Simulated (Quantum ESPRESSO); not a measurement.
# ZrC (Fm-3m) in Quantum ESPRESSO: further runs, part 2 of 2

Quantum ESPRESSO 7.5.

## 3. Relaxation of cell and atoms, PBEsol, target pressure 2 GPa, at which the enthalpy is minimised

Input file pw.in:

```
&CONTROL
  calculation = 'vc-relax'
  prefix = 'pwscf'
  outdir = './tmp'
  pseudo_dir = './pseudo'
  tprnfor = .true.
  tstress = .true.
  disk_io = 'low'
  nstep = 40
  forc_conv_thr = 0.0004
  etot_conv_thr = 1d-05
/
&SYSTEM
  ibrav = 0
  nat = 2
  ntyp = 2
  ecutwfc = 52
  ecutrho = 414
  nbnd = 14
  occupations = 'smearing'
  smearing = 'fd'
  degauss = 0.00367493
/
&ELECTRONS
  conv_thr = 4d-10
  electron_maxstep = 120
  mixing_beta = 0.5
/
&IONS
  ion_dynamics = 'bfgs'
/
&CELL
  cell_dynamics = 'bfgs'
  press = 20
  press_conv_thr = 0.3
/
ATOMIC_SPECIES
Zr    91.2240 zr_pbesol_v1.uspp.F.UPF
C     12.0110 c_pbesol_v1.2.uspp.F.UPF
CELL_PARAMETERS bohr
   0.0000000000    4.4692022847    4.4692022847
   4.4692022847    0.0000000000    4.4692022847
   4.4692022847    4.4692022847    0.0000000000
ATOMIC_POSITIONS bohr
Zr     4.4692022847    4.4692022847    4.4692022847
C      0.0000000000    0.0000000000    0.0000000000
K_POINTS automatic
10 10 10 0 0 0
```

Potentials or basis: GBRV 1.5 PBEsol.

Command:

```
> OMP_NUM_THREADS=1 mpirun -n 2 pw.x -nk 2 -in pw.in > pw.out
```

pw.out:

```text
This program is part of the open-source Quantum ESPRESSO suite
     for quantum simulation of materials; please cite
[... 6 lines left out ...]
     using ibrav=0 with symmetry is DISCOURAGED, use correct ibrav instead

     K-points division:     npool     =       2
     Subspace diagonalization in iterative solution of the eigenvalue problem:
     a serial algorithm will be used

     G-vector sticks info
     --------------------
     sticks:   dense  smooth     PW     G-vecs:    dense   smooth      PW
     Sum        1147     583    187                25509     9185    1639

     Using Slab Decomposition

     bravais-lattice index     =            0
     lattice parameter (alat)  =       6.3204  a.u.
     unit-cell volume          =     178.5336 (a.u.)^3
     number of atoms/cell      =            2
     number of atomic types    =            2
     number of electrons       =        16.00
     number of Kohn-Sham states=           14
     kinetic-energy cutoff     =      52.0000  Ry
     charge density cutoff     =     414.0000  Ry
     scf convergence threshold =      4.0E-10
     mixing beta               =       0.5000
     number of iterations used =            8  plain     mixing
     energy convergence thresh.=      1.0E-05
     force convergence thresh. =      4.0E-04
     press convergence thresh. =      3.0E-01
     Exchange-correlation= SLA  PW   PSX  PSC
                           (   1   4  10   8   0   0   0)
     nstep                     =           40

     celldm(1)=   6.320406  celldm(2)=   0.000000  celldm(3)=   0.000000
     celldm(4)=   0.000000  celldm(5)=   0.000000  celldm(6)=   0.000000

     crystal axes: (cart. coord. in units of alat)
               a(1) = (   0.000000   0.707107   0.707107 )
               a(2) = (   0.707107   0.000000   0.707107 )
               a(3) = (   0.707107   0.707107   0.000000 )

     reciprocal axes: (cart. coord. in units 2 pi/alat)
               b(1) = ( -0.707107  0.707107  0.707107 )
               b(2) = (  0.707107 -0.707107  0.707107 )
               b(3) = (  0.707107  0.707107 -0.707107 )

     PseudoPot. # 1 for Zr read from file:
     zr_pbesol_v1.uspp.F.UPF
     Pseudo is Ultrasoft + core correction, Zval = 12.0
     Generated by new atomic code, or converted to UPF format
     Using radial grid of  887 points,  6 beta functions with:
                l(1) =   0
                l(2) =   0
                l(3) =   1
                l(4) =   1
[... 1571 lines left out ...]
     charge density cutoff     =     414.0000  Ry
     scf convergence threshold =      4.0E-12
     mixing beta               =       0.5000
     number of iterations used =            8  plain     mixing
     press convergence thresh. =      3.0E-01
     Exchange-correlation= SLA  PW   PSX  PSC
                           (   1   4  10   8   0   0   0)

     celldm(1)=   6.320406  celldm(2)=   0.000000  celldm(3)=   0.000000
     celldm(4)=   0.000000  celldm(5)=   0.000000  celldm(6)=   0.000000

     crystal axes: (cart. coord. in units of alat)
               a(1) = (   0.000000   0.695970   0.695970 )
               a(2) = (   0.695970   0.000000   0.695970 )
               a(3) = (   0.695970   0.695970  -0.000000 )

     reciprocal axes: (cart. coord. in units 2 pi/alat)
               b(1) = ( -0.718421  0.718421  0.718421 )
               b(2) = (  0.718421 -0.718421  0.718421 )
               b(3) = (  0.718421  0.718421 -0.718421 )

     PseudoPot. # 1 for Zr read from file:
     zr_pbesol_v1.uspp.F.UPF
     Pseudo is Ultrasoft + core correction, Zval = 12.0
     Generated by new atomic code, or converted to UPF format
     Using radial grid of  887 points,  6 beta functions with:
                l(1) =   0
                l(2) =   0
                l(3) =   1
                l(4) =   1
                l(5) =   2
                l(6) =   2
     Q(r) pseudized with  6 coefficients,  rinner =    1.200   1.200   1.200
                                                       1.200   1.200

     PseudoPot. # 2 for C  read from file:
     c_pbesol_v1.2.uspp.F.UPF
     Pseudo is Ultrasoft + core correction, Zval =  4.0
     Generated by new atomic code, or converted to UPF format
     Using radial grid of  721 points,  4 beta functions with:
                l(1) =   0
                l(2) =   0
                l(3) =   1
                l(4) =   1
     Q(r) pseudized with  8 coefficients,  rinner =    1.100   1.100   1.100

     atomic species   valence    mass     pseudopotential
     Zr               12.00    91.22400     Zr( 1.00)
     C                 4.00    12.01100     C ( 1.00)

     48 Sym. Ops., with inversion, found

   Cartesian axes

     site n.     atom                  positions (alat units)
         1        Zr     tau(   1) = (   0.6959704   0.6959704   0.6959704  )
         2        C      tau(   2) = (   0.0000000   0.0000000  -0.0000000  )

     number of k points=    47  Fermi-Dirac smearing, width (Ry)=  0.0037
                       cart. coord. in units 2pi/alat
        k(    1) = (   0.0000000   0.0000000   0.0000000), wk =   0.0020000
        k(    2) = (   0.0718421   0.0718421  -0.0718421), wk =   0.0160000
        k(    3) = (   0.1436843   0.1436843  -0.1436843), wk =   0.0160000
        k(    4) = (   0.2155264   0.2155264  -0.2155264), wk =   0.0160000
        k(    5) = (   0.2873685   0.2873685  -0.2873685), wk =   0.0160000
        k(    6) = (  -0.3592107  -0.3592107   0.3592107), wk =   0.0080000
[... 39 lines left out ...]
        k(   46) = (  -0.0718421  -0.3592107   0.6465792), wk =   0.0480000
        k(   47) = (  -0.7184214   0.2873685   0.0000000), wk =   0.0240000

     Dense  grid:    24213 G-vectors     FFT dimensions: (  45,  45,  45)

     Smooth grid:     8609 G-vectors     FFT dimensions: (  30,  30,  30)

     Check: negative core charge=   -0.000001

     Initial potential from superposition of free atoms

     starting charge      15.9980, renormalised to      16.0000

     negative rho (up, down):  5.913E-02 0.000E+00
     Starting wfcs are   17 randomized atomic wfcs

     Self-consistent Calculation

     iteration #  1     ecut=    52.00 Ry     beta= 0.50
     Davidson diagonalization with overlap
     ethr =  1.00E-06,  avg # of iterations = 10.2
[... 365 lines left out ...]
     negative rho (up, down):  6.239E-02 0.000E+00
          total   stress  (Ry/bohr**3)                   (kbar)     P=       19.98
   0.00013580   0.00000000   0.00000000           19.98        0.00        0.00
  -0.00000000   0.00013580   0.00000000           -0.00       19.98        0.00
   0.00000000   0.00000000   0.00013580            0.00        0.00       19.98

=------------------------------------------------------------------------------=
   JOB DONE.
=------------------------------------------------------------------------------=
```

Hardware: 2 MPI ranks of Arm Neoverse V1, shared host.

What came out:

```yaml
Free_energy: -1506.7288 eV
Relaxed_volume: 12.61 Å³/atom
Relaxed_cell: a = 3.292 Å, b = 3.292 Å, c = 3.292 Å, α = 60.00°, β = 60.00°, γ = 60.00°
Space_group_after_relaxing_to_0.05_Å: Fm-3m (No. 225)
Energy_change_on_relaxing_the_enthalpy_is_what_falls: -13.4 meV/atom
Ionic_steps: 4
Pressure_after_relaxing: 2.0 GPa
Band_gap_on_the_k_mesh: none (metal or under the smearing width)
```

The path:
| step | energy change (eV) | largest force (eV/Å) | pressure (GPa) | volume (Å³) |
| --- | --- | --- | --- | --- |
| 1 | 0.0000 | 0.0000 | -8.55 | 26.46 |
| 2 | -0.0238 | 0.0000 | 3.64 | 25.06 |
| 3 | -0.0269 | 0.0000 | 1.88 | 25.24 |
| 4 | -0.0268 | 0.0000 | 2.00 | 25.23 |

Final structure:
```
CELL_PARAMETERS angstrom
0.00000 2.32775 2.32775
2.32775 0.00000 2.32775
2.32775 2.32775 0.00000
ATOMIC_POSITIONS crystal
Zr 0.50000 0.50000 0.50000
C 0.00000 0.00000 0.00000
```

## 4. Relaxation of cell and atoms, PBEsol, target pressure 5 GPa, at which the enthalpy is minimised

Edit pw.in of step 3 so:

```diff
@@ -33,3 +33,3 @@
   cell_dynamics = 'bfgs'
-  press = 20
+  press = 50
   press_conv_thr = 0.3
```

Command:

```
> OMP_NUM_THREADS=1 mpirun -n 2 pw.x -nk 2 -in pw.in > pw.out
```

Results (log left out):

| Property | Result |
| --- | --- |
| Free energy | -1506.7222 eV |
| Relaxed volume | 12.46 Å³/atom |
| Relaxed cell | a = 3.279 Å, b = 3.279 Å, c = 3.279 Å, α = 60.00°, β = 60.00°, γ = 60.00° |
| Space group after relaxing (to 0.05 Å) | Fm-3m (No. 225) |
| Energy change on relaxing (the enthalpy is what falls) | -10.1 meV/atom |
| Ionic steps | 4 |
| Pressure after relaxing | 5.0 GPa |
| Band gap on the k mesh | none (metal or under the smearing width) |

The path:
| step | energy change (eV) | largest force (eV/Å) | pressure (GPa) | volume (Å³) |
| --- | --- | --- | --- | --- |
| 1 | 0.0000 | 0.0000 | -8.55 | 26.46 |
| 2 | -0.0102 | 0.0000 | 7.66 | 24.67 |
| 3 | -0.0209 | 0.0000 | 4.77 | 24.95 |
| 4 | -0.0202 | 0.0000 | 5.00 | 24.92 |

Final structure:
```
Zr C
1.0
     0.00000    2.31844    2.31844
     2.31844    0.00000    2.31844
     2.31844    2.31844    0.00000
Zr C
1 1
Cartesian
  2.3184 2.3184 2.3184
  0.0000 0.0000 0.0000
```

Levels at points of the mesh, in eV from the Fermi level:
```csv
k point,band 6,band 7,band 8,band 9,band 10,band 11
"(0.00, 0.00, 0.00)",0.95,0.95,0.95,1.06,1.06,1.06
"(0.00, 0.00, -0.50)",-5.51,-3.09,-3.09,4.71,4.71,5.58
"(0.00, -0.50, -0.50)",-2.00,-1.96,0.10,0.10,4.67,5.96
```

## 5. The runs side by side

| cell | gap on the mesh (eV) | pressure (GPa) |
| --- | --- | --- |
| relaxed to 0.3 kbar | none | 0.0 |
| relaxed to 2 GPa | none | 2.0 |
| relaxed to 5 GPa | none | 5.0 |

Alike in all rows: task relaxation of cell and atoms; level PBEsol; potentials or basis GBRV 1.5 PBEsol; no spin polarisation; k mesh 10 × 10 × 10; cutoff (eV) 707; smearing fermi-dirac 0.05 eV.

Total energies depend on the potentials used, so only differences within one code and one set of settings carry meaning.
